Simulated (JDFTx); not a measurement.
## TaRu: single point with PBEsol

Crystal: TaRu.

```xyz
2
Lattice="1.6541 -2.3416 0.0000 1.6541 2.3416 0.0000 0.0000 0.0000 4.1624" Properties=species:S:1:pos:R:3 pbc="T T T"
Ta    1.6834    0.0026    2.0644
Ru   -0.0193   -0.0762   -0.0576
```

The cell comes from a database or a generator and needn't be the stable form of this composition.

The cell isn't the ideal one: atoms moved at random, drawn with an rms of 0.05 Å.

```
Program             : JDFTx 1.7.0 (patched build)
Task                : single point
Functional          : PBEsol
Potentials or basis : PseudoDojo-SR-PBEsol-0.4.1-standard with smoothed tails
Cutoff              : 1143 eV
Density cutoff      : 9143 eV
k mesh              : 10 × 10 × 7
Occupations         : fermi-dirac, width 0.05 eV
Spin                : no spin polarisation
```

| Quantity | Value |
| --- | --- |
| Pressure | -8.2 GPa |
| Largest force | 0.510 eV/Å |
| Band gap on the k mesh | none (metal or under the smearing width) |

Forces on the atoms (eV/Å):
```
Ta  -0.202 -0.285 -0.371
Ru   0.202  0.286  0.371
```

Stress tensor (GPa, compression positive):
```
-7.30 -0.09  0.22
-0.09 -9.61  0.22
 0.22  0.22 -7.60
```

Levels at points of the mesh, in eV from the Fermi level:
```
           k point  band 12  band 13  band 14  band 15  band 16  band 17  band 18  band 19
(0.00, 0.00, 0.00)    -2.64    -1.58    -0.34    -0.31     0.97     2.48     3.52     3.72
(0.00, 0.50, 0.00)    -2.62    -1.79    -1.47    -0.76     0.02     2.92     3.41     3.97
(0.50, 0.00, 0.00)    -2.64    -1.88    -1.46    -0.74     0.03     2.94     3.44     3.96
(0.50, 0.50, 0.00)    -4.07     0.49     1.11     1.89     3.04     4.04     5.24     6.55
```

Wall time 14 min on 1 thread of AMD EPYC 7R43 64-Core Processor (Zen 3), on a shared host, peak memory 1.1 GiB.

Spin-orbit coupling is left out, which matters for the levels of Ta.
